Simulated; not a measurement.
Crystal: Al2O3.

```
Al O
1.0
     2.39880    1.38495    4.46271
    -2.39880    1.38495    4.46271
     0.00000   -2.76990    4.46271
Al O
4 6
Cartesian
  0.0000 0.0000 9.2806
  0.0000 0.0000 4.1075
  0.0000 0.0000 6.6941
  0.0000 0.0000 0.0000
  -0.6910 -1.2973 5.4640
  -1.4690 -0.0502 7.9241
  0.7780 -1.2471 7.9241
  -0.7780 1.2471 5.4640
  1.4690 0.0502 5.4640
  0.6910 1.2973 7.9241
```

Measurements of this composition are mostly on another form, of space group No. 167.

| Item | Value |
| --- | --- |
| Program | unnamed code |
| Task | relaxation of cell and atoms |
| Functional | PBE |
| Potentials or basis | built-in PAW |
| Cutoff | 420 eV (not typed: the program's choice for these potentials) |
| k mesh | 7 × 7 × 7 |
| Occupations | fermi-dirac, width 0.05 eV |
| Spin | no spin polarisation |

At the start: volume 8.90 Å³/atom.

Task: How do energy, volume and symmetry change on relaxing?

Result: It ends after 8 steps and the volume is 9.21 Å³/atom (+3.6 %); space group R-3 (No. 148, to 0.05 Å).

Step by step:
```csv
step,energy change (eV),largest force (eV/Å),volume (Å³)
1,0.0000,0.2489,88.96
2,-0.0433,0.1358,90.26
3,-0.0581,0.0381,91.90
4,-0.0579,0.0230,91.97
5,-0.0580,0.0089,91.95
6,-0.0769,0.0098,91.95
7,-0.0762,0.0031,92.13
8,-0.0773,0.0030,92.13
```

Final structure:
```
Al O
1.0
     2.42473    1.39992    4.52345
    -2.42473    1.39992    4.52345
     0.00000   -2.79984    4.52345
Al O
4 6
Direct
  0.69313 0.69313 0.69313
  0.30687 0.30687 0.30687
  0.50000 0.50000 0.50000
  0.00000 0.00000 0.00000
  0.10765 0.39626 0.72044
  0.27956 0.89235 0.60374
  0.60374 0.27956 0.89235
  0.39626 0.72044 0.10765
  0.72044 0.10765 0.39626
  0.89235 0.60374 0.27956
```

Caveat: the plane-wave basis is chosen anew once the cell has moved, so the energies of steps on either side of that aren't comparable; the pressure holds a Pulay correction of +0.8 GPa for the finite cutoff.

The PBE cell relaxation behind this (10 atoms in its input) took 22 s of wall time on 4 threads of Arm Neoverse V2, with a peak memory of 0.48 GiB. Command: `dft run input.yaml --threads 4 --pin off --max-ram 11264MiB --backend cpu --events-out ev --progress --plain --runs-dir out`. The host was shared, and the program was a development build.
